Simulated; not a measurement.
CaF2 (Fluorite):

```
CELL_PARAMETERS angstrom
0.00000 2.73100 2.73100
2.73100 0.00000 2.73100
2.73100 2.73100 0.00000
ATOMIC_POSITIONS crystal
Ca 0.00000 0.00000 0.00000
F 0.75000 0.75000 0.75000
F 0.25000 0.25000 0.25000
```

| Item | Value |
| --- | --- |
| Program | unnamed code |
| Task | relaxation of cell and atoms |
| Functional | PBEsol |
| Dispersion | D3(BJ) |
| Potentials or basis | built-in PAW |
| Cutoff | 420 eV (not typed: the program's choice for these potentials) |
| k mesh | 8 × 8 × 8 |
| Occupations | fermi-dirac, width 0.05 eV |
| Spin | no spin polarisation |

At the start: volume 13.58 Å³/atom.

Question: How do energy, volume and symmetry change on relaxing?

Answer: It ends after 6 steps and the volume is 13.00 Å³/atom (-4.3 %); space group Fm-3m (No. 225, to 0.05 Å).

The path:
| step | energy change (eV) | largest force (eV/Å) | volume (Å³) |
| --- | --- | --- | --- |
| 1 | 0.0000 | 0.0000 | 40.74 |
| 2 | -0.0243 | 0.0000 | 39.30 |
| 3 | -0.0254 | 0.0000 | 39.10 |
| 4 | -0.0202 | 0.0000 | 39.10 |
| 5 | -0.0207 | 0.0000 | 39.00 |
| 6 | -0.0204 | 0.0000 | 39.00 |

Final structure:
```yaml
crystal:
  lattice:
    - [0.00000, 2.69157, 2.69157]
    - [2.69157, 0.00000, 2.69157]
    - [2.69157, 2.69157, 0.00000]
  atoms:
    - { symbol: Ca, position: [0.00000, 0.00000, 0.00000] }
    - { symbol: F, position: [0.75000, 0.75000, 0.75000] }
    - { symbol: F, position: [0.25000, 0.25000, 0.25000] }
```

Caveat: the plane-wave basis is chosen anew once the cell has moved, so the energies of steps on either side of that aren't comparable; the pressure holds a Pulay correction of +0.7 GPa for the finite cutoff; the PAW data sets come from PBE, with cores solved anew for the run's functional, which leaves a small shift of forces and pressure.

Timing: the PBEsol+D3(BJ) cell relaxation behind this (3 atoms in its input) took 3.5 s on 2 threads of Intel Xeon 6975P-C (Granite Rapids), with a peak memory of 0.36 GiB. The command was `dft run input.yaml --threads 2 --pin off --max-ram 5632MiB --backend cpu --events-out ev --progress --plain --runs-dir out`. The host was shared, so the time is rough. The program was a development build.
